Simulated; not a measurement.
# MnPt3

Computed with an electronic-structure code (plane waves, PAW, 420 eV cutoff): PBE with spin–orbit coupling, two-component spinors, Γ-centred 8×8×8 mesh, 0.05 eV Gaussian smearing; PAW files: the program's generated set soft_2.

```yaml
crystal:
  lattice:
    - [3.92343, 0.00000, 0.00000]
    - [0.00000, 3.92343, 0.00000]
    - [0.00000, 0.00000, 3.92343]
  atoms:
    - { symbol: Mn, position: [0.00000, 0.00000, 0.00000] }
    - { symbol: Pt, position: [0.00000, 0.50000, 0.50000] }
    - { symbol: Pt, position: [0.50000, 0.00000, 0.50000] }
    - { symbol: Pt, position: [0.50000, 0.50000, 0.00000] }
```

The chain of runs began from a cell as deposited in COD, expanded in volume.

Magnetic state: ferromagnetic, site spin moments Mn 3.50; Pt 0.14 μB, along [001] (Cartesian), which lowers the symmetry.

The run above is the reference. The same cell was run again with other input settings; several of them aren't fit for production, so the rows show the settings' effect and aren't properties of the material.

| keys changed | outcome | ΔE (meV/atom) | P (GPa) | gap on the mesh (eV) | cell moment (μB) | largest force component (eV/Å) | SCF iterations | rough core-seconds | new warnings |
| --- | --- | --- | --- | --- | --- | --- | --- | --- | --- |
| none (reference) | converged | 0.0 | 0.0 | metal | 4.20 | 0.000 | – | – | – |
| kpoints.mp_grid.grid: [8, 8, 8] → [10, 10, 10]; hamiltonian.xc: "pbe" → "r2scan"; basis.ecutwfc: 420 → "300 eV" | converged | – | -3.5 | metal | 4.60 | 0.000 | 18 | 300 | cutoff below recommended |
| hamiltonian.xc: "pbe" → "revpbe"; hamiltonian.hubbard: {"sites": [{"species": "Pt", "l": "d", "u_eff": 5.0}], "double_counting": "amf"} | converged | – | 4.0 | metal | 4.39 | 0.000 | 15 | 220 | filled band counts differ across k points |
| hamiltonian.hubbard: {"sites": [{"species": "Pt", "l": "d", "u_eff": 8.0}], "double_counting": "fll"}; accuracy: "low" | converged | – | 10.0 | metal | 5.02 | 0.000 | 16 | 230 | filled band counts differ across k points |
| hamiltonian.dispersion: "d4" | converged | – | -6.1 | metal | 4.20 | 0.000 | 14 | 130 | – |
| kpoints.mp_grid.grid: [8, 8, 8] → [4, 4, 4] | converged | 12.1 | -0.1 | metal | 4.41 | 0.000 | 15 | 40 | – |
| basis.xc_grid: 2 | converged | 0.0 | 0.0 | metal | 4.20 | 0.000 | 14 | 150 | – |
| basis.xc_grid: 2 | converged | 0.0 | 0.0 | metal | 4.20 | 0.000 | 14 | 170 | – |

ΔE is the energy with the smearing extrapolated to zero. It is left out where the change alters the Hamiltonian or the spin treatment. The varied runs start from atomic densities (corrected by the program's trained start where that serves), with the default search for lower states unless a row changes it, while the reference went on from a saved state, so a magnet may end in another state whatever the setting.

(1) What happens with these changes: scf.mixing.algorithm: "msr1"; scf.mixing.beta: 0.5; scf.mixing.ndim: 8; kpoints.mp_grid.grid: [8, 8, 8] → [4, 4, 4]?

(2) What happens with these changes: basis.ecutwfc: 420 → "25.7 Ry"?

Answers:

(1) outcome converged, ΔE (meV/atom) 12.1, P (GPa) -0.1, gap on the mesh (eV) metal, cell moment (μB) 4.41, largest force component (eV/Å) 0.000, SCF iterations 18, rough core-seconds 50.

(2) outcome converged, ΔE (meV/atom) 7.7, P (GPa) 0.0, gap on the mesh (eV) metal, cell moment (μB) 4.20, largest force component (eV/Å) 0.000, SCF iterations 15, rough core-seconds 90, new warnings cutoff below recommended.

The pair part of a dispersion correction pulls inward (a three-body part mostly pushes out), and in metals and ionic crystals with large ions it often overbinds.

Of the reference: Site moments are of spin, integrated over Gaussian weights of 0.5 Å, which gives about a tenth less on f atoms than spheres do. No antiparallel order was tried.

Hardware for the timed runs behind this: 4 threads of Intel Xeon Platinum 8488C (Sapphire Rapids). The hosts were shared, and the program was a development build.
